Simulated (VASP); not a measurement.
# GaAs (Imm2) in VASP: notebook

The runs below take GaAs through single point, with r2SCAN.

All numbers are computed with VASP 6.6.1; they aren't measurements. Logs are shortened: lines on timing, memory, paths and dates and some standing lists are left out, and cuts for length are marked.

### 1 The crystal as given

Symmetry: Imm2, No. 44, orthorhombic system. The conventional cell has a = 4.956 Å, b = 5.263 Å, c = 2.970 Å, α = 90.00°, β = 90.00°, γ = 90.00°. As (site symmetry mm2) has 4 Ga at 2.67 to 2.69 Å and 2 As at 2.97 Å as nearest neighbours. Around Ga (site symmetry mm2) lie 4 As at 2.67 to 2.69 Å and 2 Ga at 2.97 Å.

Measurements of this composition are mostly on another form, of space group No. 216.

### 2 Single point, r2SCAN

INCAR

```
ADDGRID  = F            
ALGO     = Normal         # electronic algorithm
EDIFF    = 1E-6           # SCF threshold, eV
ENCUT    = 400            # plane-wave cutoff, eV
ISIF     = 2              # what is computed and relaxed
ISMEAR   = 0              # smearing method
LASPH    = T              # aspherical terms in the spheres
LCHARG   = F              # write CHGCAR
LMIXTAU  = T            
LREAL    = F              # projectors in reciprocal space
LWAVE    = F              # write WAVECAR
METAGGA  = R2SCAN         # meta-GGA
NBANDS   = 16             # bands
NELM     = 100            # most SCF steps
PREC     = Low            # precision mode
SIGMA    = 0.05           # smearing width, eV
```

KPOINTS

```
k-points
0
Gamma
  5 5 5
```

POSCAR

```
GaAs
1.0
   -2.4780500000      2.6317040000      1.4848330000
    2.4780500000     -2.6317040000      1.4848330000
    2.4780500000      2.6317040000     -1.4848330000
As Ga
1 1
Direct
    0.9524160000      0.9524160000      0.0000000000
    0.6020630000      0.1020630000      0.5000000000
```

Potentials or basis: VASP PAW PBE potentials, release 64 (As, Ga_d).

Run with:

```bash
$ cat potpaw_PBE.64/As/POTCAR potpaw_PBE.64/Ga_d/POTCAR > POTCAR
$ mpirun -np 1 vasp_std > vasp.out
```

OUTCAR:

```text
EDIFF = 1E-6
   ENCUT = 400
   ISIF = 2
   ISMEAR = 0
   LASPH = T
   LREAL = F
   METAGGA = R2SCAN
   NELM = 100
   PREC = Low

 Found     27 irreducible k-points:

 Following reciprocal coordinates:
            Coordinates               Weight
  0.000000  0.000000  0.000000      1.000000
  0.200000  0.000000  0.000000      4.000000
  0.400000  0.000000  0.000000      4.000000
 -0.000000  0.200000  0.000000      4.000000
  0.200000  0.200000  0.000000      8.000000
  0.400000  0.200000  0.000000      8.000000
   k-points           NKPTS =     27   k-points in BZ     NKDIM =     27   number of bands    NBANDS=     16
   number of dos      NEDOS =    301   number of ions     NIONS =      2
   total plane-waves  NPLWV =   8000
   dimension x,y,z NGX =    20 NGY =   20 NGZ =   20
   dimension x,y,z NGXF=    24 NGYF=   24 NGZF=   24
   ions per type =               1   1
   NGX,Y,Z   is equivalent  to a cutoff of   8.51,  8.51,  8.51 a.u.
   NGXF,Y,Z  is equivalent  to a cutoff of  10.21, 10.21, 10.21 a.u.
 SYSTEM =  unknown system
   PREC   = low       normal or accurate (medium, high low for compatibility)
   ISTART =      0    job   : 0-new  1-cont  2-samecut
   ICHARG =      2    charge: 1-file 2-atom 10-const
   ISPIN  =      1    spin polarized calculation?
   LNONCOLLINEAR =      F non collinear calculations
   LSORBIT =      F    spin-orbit coupling
   LASPH  =      T    aspherical Exc in radial PAW
   ENCUT  =  400.0 eV  29.40 Ry    5.42 a.u.   6.37  6.37  6.37*2*pi/ulx,y,z
   NELM   =    100;   NELMIN=  2; NELMDL= -5     # of ELM steps
   EDIFF  = 0.1E-05   stopping-criterion for ELM
   LREAL  =      F    real-space projection
   EDIFFG = 0.1E-04   stopping-criterion for IOM
   NSW    =      0    number of steps for IOM
   IBRION =     -1    ionic relax: 0-MD 1-quasi-New 2-CG
   NFREE  =      0    steps in history (QN), initial steepest desc. (CG)
   ISIF   =      2    stress and relaxation
   ISYM   =      2    0-nonsym 1-usesym 2-fastsym
   POTIM  = 0.5000    time-step for ionic-motion
   TEBEG  =    0.0;   TEEND  =   0.0 temperature during run
   PSTRESS=    0.0 pullay stress
   NELECT =      18.0000    total number of electrons
   NUPDOWN=      -1.0000    fix difference up-down
   EMIN   =  10.00;   EMAX   =-10.00  energy-range for DOS
   EFERMI =   0.00;   METHOD = LEGACY
   ISMEAR =     0;   SIGMA  =   0.05  broadening in eV -4-tet -1-fermi 0-gaus
   EFERMI_NEDOS =   21; number of points for ismear=-14 and -15
   IALGO  =     38    algorithm
   IMIX   =      4    mixing-type and parameters
     AMIX     =   0.40;   BMIX     =  1.00
     AMIX_MAG =   1.60;   BMIX_MAG =  1.00
  volume/ion in A,a.u.               =      19.37       130.69
  Fermi-wavevector in a.u.,A,eV,Ry     =   1.268053  2.396273 21.877605  1.607959
  Thomas-Fermi vector in A             =   2.401168
   LORBIT       =      0    0 simple, 1 ext, 2 COOP (PROOUT), +10 PAW based schemes
   METAGGA = R2SCAN    functional components
   LHFCALC =     F    Hartree Fock is set to
   AEXX    =    0.0000 exact exchange contribution
   IVDW    =     0    specifies the selected vdW correction
   LEPSILON=     F    determine dielectric tensor
   LRPA    =     F    only Hartree local field effects (RPA)
 non-spin polarized calculation
 Gauss-broadening in eV      SIGMA  =   0.05
  energy-cutoff  :      400.00
  volume of cell :       38.73
 maximum number of plane-waves:       720
   NGX = 13   NGY = 13   NGZ = 13

 number of electron      17.9999523 magnetization

 Free energy of the ion-electron system (eV)
  ---------------------------------------------------
  ext. energy  EPLUGINS =         0.00000000
  ---------------------------------------------------
  free energy    TOTEN  =       -25.92413842 eV

  energy without entropy =      -25.92073593  energy(sigma->0) =      -25.92243717

 E-fermi :   5.5023     XC(G=0): -11.4435

 val. band max:        5.4777213954   @ k =  -0.2000   0.4000  -0.0000
 cond. band min:       5.5137003522   @ k =  -0.2000   0.2000   0.0000
 fundamental gap:      0.0359789568
 Fermi energy:         5.5023067663

 k-point     1 :       0.0000    0.0000    0.0000
  band No.  band energies     occupation
      1     -10.1523      2.00000
      2      -9.9874      2.00000
      3      -9.9859      2.00000
      4      -9.9556      2.00000
      5      -9.9364      2.00000
      6      -8.5227      2.00000
      7       2.5241      2.00000
      8       3.0087      2.00000
      9       3.3914      2.00000
     10       9.9403      0.00000
     11      10.0111      0.00000
     12      13.5623      0.00000
     13      14.5794      0.00000
     14      15.1694      0.00000
     15      16.6121      0.00000
     16      17.8101      0.00000

 k-point     2 :       0.2000    0.0000    0.0000
  band No.  band energies     occupation
      1     -10.0722      2.00000
      2      -9.9977      2.00000
      3      -9.9958      2.00000
      4      -9.9696      2.00000
      5      -9.9683      2.00000
      6      -7.6856      2.00000
      7       1.4287      2.00000
      8       3.1584      2.00000
      9       5.6951      0.00000
     10       6.2688      0.00000
     11      10.4966      0.00000
     12      11.0912      0.00000
     13      12.0956      0.00000
     14      12.3986      0.00000
     15      15.0140      0.00000
     16      18.8966      0.00000

 k-point     3 :       0.4000    0.0000    0.0000
  band No.  band energies     occupation
      1     -10.0612      2.00000
      2     -10.0390      2.00000
      3     -10.0041      2.00000
      4      -9.9442      2.00000
      5      -9.9293      2.00000
      6      -5.4879      2.00000
      7      -0.1189      2.00000
      8       3.2527      2.00000
      9       3.8167      2.00000
     10       5.5389      0.30091
     11       8.4669      0.00000
     12       9.0764      0.00000
     13      10.7202      0.00000
     14      14.5373      0.00000
     15      15.9065      0.00000
     16      19.8152      0.00000

 k-point     4 :      -0.0000    0.2000    0.0000
  band No.  band energies     occupation
      1     -10.0764      2.00000
      2     -10.0040      2.00000
      3      -9.9857      2.00000
      4      -9.9802      2.00000
      5      -9.9614      2.00000
      6      -7.6524      2.00000
      7       1.1567      2.00000
      8       3.2179      2.00000
      9       5.6568      0.00001
     10       6.4675      0.00000
     11      10.0545      0.00000
     12      11.1694      0.00000
     13      12.8169      0.00000
     14      13.3340      0.00000
     15      15.9305      0.00000
     16      16.1138      0.00000

 k-point     5 :       0.2000    0.2000    0.0000
  band No.  band energies     occupation
      1     -10.0727      2.00000
      2     -10.0268      2.00000
      3     -10.0020      2.00000
      4      -9.9505      2.00000
      5      -9.9331      2.00000
      6      -5.7145      2.00000
      7       0.6965      2.00000
      8       2.7506      2.00000
      9       3.7407      2.00000
     10       6.2309      0.00000
     11       7.3939      0.00000
     12       9.9367      0.00000
     13      10.9723      0.00000
     14      14.2099      0.00000
     15      15.4830      0.00000
     16      17.5120      0.00000

 k-point     6 :       0.4000    0.2000    0.0000
  band No.  band energies     occupation
      1     -10.0713      2.00000
      2     -10.0340      2.00000
      3     -10.0106      2.00000
      4      -9.9412      2.00000
      5      -9.9268      2.00000
      6      -4.8866      2.00000
      7      -0.5751      2.00000
      8       1.2328      2.00000
      9       4.0345      2.00000
     10       6.2907      0.00000
     11       7.3867      0.00000
     12      10.6798      0.00000
     13      12.2059      0.00000
     14      15.6576      0.00000
     15      16.8053      0.00000
     16      18.6684      0.00000

 [... further k-points ...]
[... 5 lines left out ...]
  --------------------------------------------------------------------------------------
  -------------------------------------------------------------------------------------
  Total       -1.2605481     -1.4218373      0.4880695      0.0000000      0.0000000      0.0000000
  in kB      -52.1417142    -58.8133293     20.1886613      0.0000000      0.0000000      0.0000000
  external PRESSURE =     -30.2554607 kB  Pullay stress =       0.0000000 kB

 VOLUME and BASIS-vectors are now :
 -----------------------------------------------------------------------------
  energy-cutoff  :      400.00
  volume of cell :       38.73
      direct lattice vectors                 reciprocal lattice vectors
    -2.478050000  2.631704000  1.484833000     0.000000000  0.189990972  0.336738206
     2.478050000 -2.631704000  1.484833000     0.201771554  0.000000000  0.336738206
     2.478050000  2.631704000 -1.484833000     0.201771554  0.189990972  0.000000000

 POSITION                                       TOTAL-FORCE (eV/Angst)
 -----------------------------------------------------------------------------------
      0.00000      0.00000      2.82836        -0.000000      0.000000     -0.060081
      0.00000      2.63170      0.30309         0.000000     -0.000000      0.060081
 -----------------------------------------------------------------------------------
    total drift:                                0.000097     -0.000058      0.056233

  FREE ENERGIE OF THE ION-ELECTRON SYSTEM (eV)
  ---------------------------------------------------
  free  energy   TOTEN  =       -25.9241384198 eV

  energy  without entropy=      -25.9207359295  energy(sigma->0) =      -25.92243717
```

Wall time 20 s (1 thread of Intel Xeon 6975P-C (Granite Rapids), shared host); peak memory 0.11 GiB.

The run converged, but some of its settings lie outside the range that counts as converged, so its numbers aren't taken as properties of the crystal.

Results:

```yaml
Free_energy: -25.9241 eV
Pressure: -3.0 GPa
Largest_force: 0.060 eV/Å
Band_gap_on_the_k_mesh: none (metal or under the smearing width)
```

Caveat: the k mesh is coarse (spacing up to 0.49 Å⁻¹), so the values aren't converged; the PAW data sets were made with another functional, which shifts forces and pressure a little.

### 3 Single point, r2SCAN

INCAR is that of step 2.

KPOINTS is that of step 2.

POSCAR

```
GaAs
1.0
   -2.4780500000      2.6317040000      1.4848330000
    2.4780500000     -2.6317040000      1.4848330000
    2.4780500000      2.6317040000     -1.4848330000
As Ga
1 1
Direct
    0.9352960000      0.9226170000     -0.0160280000
    0.5929210000      0.1123900000      0.5106690000
```

Potentials or basis: VASP PAW PBE potentials, release 64 (As, Ga_d).

Run with:

```bash
$ cat potpaw_PBE.64/As/POTCAR potpaw_PBE.64/Ga_d/POTCAR > POTCAR
$ mpirun -np 1 vasp_std > vasp.out
```

Run time: 34 s. Hardware: 1 thread of Intel Xeon 6975P-C (Granite Rapids), shared host; peak memory 0.13 GiB.

The run converged, but some of its settings lie outside the range that counts as converged, so its numbers aren't taken as properties of the crystal.

Results:

```
Free energy            : -25.8979 eV
Pressure               : -2.0 GPa
Largest force          : 0.353 eV/Å
Band gap on the k mesh : none (metal or under the smearing width)
```

Caveat: the k mesh is coarse (spacing up to 0.49 Å⁻¹), so the values aren't converged; the PAW data sets were made with another functional, which shifts forces and pressure a little.

### 4 Single point, r2SCAN

INCAR, as its differences from that of step 3:

```diff
@@ -14,3 +14,3 @@
 NELM     = 100            # most SCF steps
-PREC     = Low            # precision mode
+PREC     = Normal         # precision mode
 SIGMA    = 0.05           # smearing width, eV
```

KPOINTS is that of step 3.

POSCAR

```
GaAs
1.0
   -2.4780500000      2.6317040000      1.4848330000
    2.4780500000     -2.6317040000      1.4848330000
    2.4780500000      2.6317040000     -1.4848330000
As Ga
1 1
Direct
    0.9524160000      0.9524160000      0.0000000000
    0.6020630000      0.1020630000      0.5000000000
```

Run with:

```bash
$ cat potpaw_PBE.64/As/POTCAR potpaw_PBE.64/Ga_d/POTCAR > POTCAR
$ mpirun -np 1 vasp_std > vasp.out
```

Run time: 20 s. Hardware: 1 thread of Intel Xeon 6975P-C (Granite Rapids), shared host; peak memory 0.13 GiB.

These settings aren't checked as converged: the numbers below hold their error.

Results:

- Free energy: -25.9042 eV
- Pressure: -2.9 GPa
- Largest force: 0.040 eV/Å
- Band gap on the k mesh: none (metal or under the smearing width)

Caveat: the k mesh is coarse (spacing up to 0.49 Å⁻¹), so the values aren't converged; the PAW data sets were made with another functional, which shifts forces and pressure a little.

### 5 Single point, r2SCAN

INCAR is that of step 4.

KPOINTS is that of step 4.

POSCAR

```
GaAs
1.0
   -2.4780500000      2.6317040000      1.4848330000
    2.4780500000     -2.6317040000      1.4848330000
    2.4780500000      2.6317040000     -1.4848330000
As Ga
1 1
Direct
    0.9352960000      0.9226170000     -0.0160280000
    0.5929210000      0.1123900000      0.5106690000
```

Potentials or basis: VASP PAW PBE potentials, release 64 (As, Ga_d).

Run with:

```bash
$ cat potpaw_PBE.64/As/POTCAR potpaw_PBE.64/Ga_d/POTCAR > POTCAR
$ mpirun -np 1 vasp_std > vasp.out
```

OUTCAR:

```text
EDIFF = 1E-6
   ENCUT = 400
   ISIF = 2
   ISMEAR = 0
   LASPH = T
   LREAL = F
   METAGGA = R2SCAN
   NELM = 100
   PREC = Normal

 Found     63 irreducible k-points:

 Following reciprocal coordinates:
            Coordinates               Weight
  0.000000  0.000000  0.000000      1.000000
  0.200000  0.000000  0.000000      2.000000
  0.000000  0.200000 -0.200000      2.000000
  0.400000  0.000000  0.000000      2.000000
  0.000000  0.400000 -0.400000      2.000000
 -0.000000  0.200000  0.000000      2.000000
[... 81 lines left out ...]
      6      -8.5550      2.00000
[... 91 lines left out ...]
      3     -10.0016      2.00000
      4      -9.9991      2.00000
      5      -9.9709      2.00000
      6      -7.6820      2.00000
[... 8 lines left out ...]
     15      16.0827      0.00000
     16      16.1180      0.00000

 [... further k-points ...]
[... 5 lines left out ...]
  --------------------------------------------------------------------------------------
  -------------------------------------------------------------------------------------
  Total       -0.9120313     -1.5453186      0.8136574     -0.0464428     -0.0157606      0.4074930
  in kB      -37.7255520    -63.9210526     33.6563851     -1.9210741     -0.6519264     16.8556712
  external PRESSURE =     -22.6634065 kB  Pullay stress =       0.0000000 kB

 VOLUME and BASIS-vectors are now :
 -----------------------------------------------------------------------------
  energy-cutoff  :      400.00
  volume of cell :       38.73
      direct lattice vectors                 reciprocal lattice vectors
    -2.478050000  2.631704000  1.484833000     0.000000000  0.189990972  0.336738206
     2.478050000 -2.631704000  1.484833000     0.201771554  0.000000000  0.336738206
     2.478050000  2.631704000 -1.484833000     0.201771554  0.189990972  0.000000000

 POSITION                                       TOTAL-FORCE (eV/Angst)
 -----------------------------------------------------------------------------------
      2.40691      2.62289      1.29766         0.299052     -0.019999      0.090747
      0.07468      2.60855      0.28901        -0.299052      0.019999     -0.090747
 -----------------------------------------------------------------------------------
    total drift:                                0.008194     -0.026015      0.014779

  FREE ENERGIE OF THE ION-ELECTRON SYSTEM (eV)
  ---------------------------------------------------
  free  energy   TOTEN  =       -25.8831189039 eV

  energy  without entropy=      -25.8798760974  energy(sigma->0) =      -25.88149750
```

Run time: 35 s. Hardware: 1 thread of Intel Xeon 6975P-C (Granite Rapids), shared host; peak memory 0.14 GiB.

These settings aren't checked as converged: the numbers below hold their error.

Results:

| Quantity | Value |
| --- | --- |
| Free energy | -25.8831 eV |
| Pressure | -2.3 GPa |
| Largest force | 0.313 eV/Å |
| Band gap on the k mesh | none (metal or under the smearing width) |

Caveat: the k mesh is coarse (spacing up to 0.49 Å⁻¹), so the values aren't converged; the PAW data sets were made with another functional, which shifts forces and pressure a little.

### 6 For comparison

An earlier run on the cell as given: functional PBE; potentials or basis VASP PAW PBE potentials, release 64 (As, Ga_d); cutoff 520 eV; k mesh 10 × 10 × 10; occupations fermi-dirac, width 0.05 eV; no spin polarisation.

* Pressure: 0.0 GPa
* Largest force: 0.014 eV/Å
* Band gap on the k mesh: none (metal or under the smearing width)
